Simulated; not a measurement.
Write the native input for the program that does the following.

```yaml
Task: relaxation of cell and atoms
Functional: SVWN5
Potentials_or_basis: built-in PAW
Cutoff: "420 eV (not typed: the program's choice for these potentials)"
k_mesh: 8 × 8 × 4
Occupations: fermi-dirac, width 0.05 eV
Spin: no spin polarisation
```

HfTe2:

```xyz
3
Lattice="3.9924 0.0000 0.0000 -1.9962 3.4575 0.0000 0.0000 0.0000 7.0324" Properties=species:S:1:pos:R:3 pbc="T T T"
Hf    0.0000    0.0000    0.0000
Te    1.9962    1.1525    5.2933
Te    0.0000    2.3050    1.7391
```

The cell is a database's computed one.

These files were run (other wordings do the same):

input.yaml

```yaml
crystal:
  lattice:
    - [3.9924001523, 0.0, 0.0]
    - [-1.9962000762, 3.457519954, 0.0]
    - [0.0, 0.0, 7.03236271]
  atoms:
    - { symbol: Hf, position: [0.0, 0.0, 0.0] }
    - { symbol: Te, position: [0.6666666667, 0.3333333333, 0.75269935] }
    - { symbol: Te, position: [0.3333333333, 0.6666666667, 0.24730065] }
hamiltonian:
  xc: { exchange: slater, correlation: vwn5 }
  pseudopotentials: { kind: paw }
kpoints:
  mp_grid: { grid: [8, 8, 4] }
scf:
  occupations: { method: fermi_dirac, width: 0.05 }
output:
  forces: true
  stress: true
relax:
  f_tol: 0.01
  max_steps: 40
  cell: { stress_tol: 0.05 }
```

Potentials or basis: built-in PAW.

Run with:

```console
$ dft run input.yaml --threads 2 --pin off --max-ram 5120MiB --backend cpu --events-out ev --progress --plain --runs-dir out
```

It gave:

The relaxed volume is 27.60 Å³/atom. The relaxed cell is a = 3.842 Å, b = 3.842 Å, c = 6.476 Å, α = 90.00°, β = 90.00°, γ = 120.00° and the space group after relaxing (to 0.05 Å) is P-3m1 (No. 164). The energy gained by relaxing is 52.6 meV/atom and the ionic steps are 8. The pressure after relaxing is 0.0 GPa.

Caveat: the plane-wave basis is chosen anew once the cell has moved, so the energies of steps on either side of that aren't comparable; the PAW data sets come from PBE, with cores solved anew for the run's functional, which leaves a small shift of forces and pressure.

It took 25 s on 2 threads of Arm Neoverse V2, with other jobs on the host, peak memory 0.42 GiB.
